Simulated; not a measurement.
## A trial form of MnGa4

Method: DFT PBE, scalar-relativistic, plane waves, PAW. Cutoff 420 eV, Gaussian smearing, Γ-centred meshes. Cell and atoms relax first on a coarse mesh and then on a finer one. In between, the cell is made exact in the group found at 0.06 Å. In metals the finer mesh still leaves noise of several meV/atom or more. The steps can't lower the symmetry of their start. Collinear spin, starting moments Mn 4.0 μB.

A trial structure of MnGa4 was built thus: random cell by space group and Wyckoff sites (P-3m1, No. 164). Lengths were set from tabulated atomic sizes, so they are only a guess.

```cif
data_structure
_symmetry_space_group_name_H-M 'P 1'
_symmetry_Int_Tables_number 1
_cell_length_a 3.5127
_cell_length_b 3.5127
_cell_length_c 7.9073
_cell_angle_alpha 90.000
_cell_angle_beta 90.000
_cell_angle_gamma 120.000
_cell_volume 84.50
loop_
_atom_site_label
_atom_site_type_symbol
_atom_site_fract_x
_atom_site_fract_y
_atom_site_fract_z
_atom_site_occupancy
Mn1 Mn 0.00000 0.00000 0.00000 1
Ga1 Ga 0.33333 0.66667 0.12835 1
Ga2 Ga 0.66667 0.33333 0.87165 1
Ga3 Ga 0.00000 0.00000 0.31662 1
Ga4 Ga 0.00000 0.00000 0.68338 1
```

Formation energies are uncorrected and refer to the elements' standard structures at the same level.

**Question.** Which structure results?

**Answer.** The symmetry stays P-3m1 (No. 164). The volume per atom grows by 20.5 %, from 16.9 to 20.4 Å³. The shortest distance goes from 2.27 Å (Mn–Ga) to 2.42 Å (Ga–Ga). The ratio c/a of the conventional cell changes by a factor of 0.81. The energy falls by about 0.39 eV/atom (the start's value is from the coarse mesh). Conventional cell: a = 4.007 Å, c = 7.322 Å. Mn is surrounded by 8 Ga at 2.45–2.54 Å; around Ga on its first site lie 3 Mn at 2.54 Å, 3 Ga at 2.71 Å and 3 Ga at 3.11 Å; around Ga on its second site lie 1 Ga at 2.42 Å, 1 Mn at 2.45 Å and 3 Ga at 2.71 Å.

```cif
data_structure
_symmetry_space_group_name_H-M 'P-3m1'
_symmetry_Int_Tables_number 164
_cell_length_a 4.0066
_cell_length_b 4.0066
_cell_length_c 7.3215
_cell_angle_alpha 90.000
_cell_angle_beta 90.000
_cell_angle_gamma 120.000
_cell_volume 101.79
loop_
_atom_site_label
_atom_site_type_symbol
_atom_site_symmetry_multiplicity
_atom_site_Wyckoff_symbol
_atom_site_fract_x
_atom_site_fract_y
_atom_site_fract_z
_atom_site_occupancy
Mn1 Mn 1 a 0.00000 0.00000 0.00000 1
Ga1 Ga 2 d 0.33333 0.66667 0.14207 1
Ga2 Ga 2 c 0.00000 0.00000 0.33474 1
```

**Question.** How does it come out in energy, and is it a metal?

**Answer.** The formation energy is +0.11 eV/atom, the gap on the 12×12×6 mesh of the 5-atom cell is 0 eV (a metal) and the net moment per atom is 0.49 μB. The moment by site is Mn 2.6 μB.

The separate elements lie lower, so it is unstable against them.

The last run used collinear spin and Gaussian smearing of 0.10 eV. The magnetic state reached may not be the lowest. Symmetry constrained the relaxation, so the result can be a saddle point. In all, the 3 runs took 2.2 min on 1 thread of AMD EPYC 9R45 96-Core Processor (Zen 5), on a shared host. Another cell of MnGa4 relaxed alike, in Im-3m (a Materials Project cell), lies 275 meV/atom lower, so this cell isn't the stable form at this level. Site moments count only spheres around the atoms; the net moment includes the space between them.
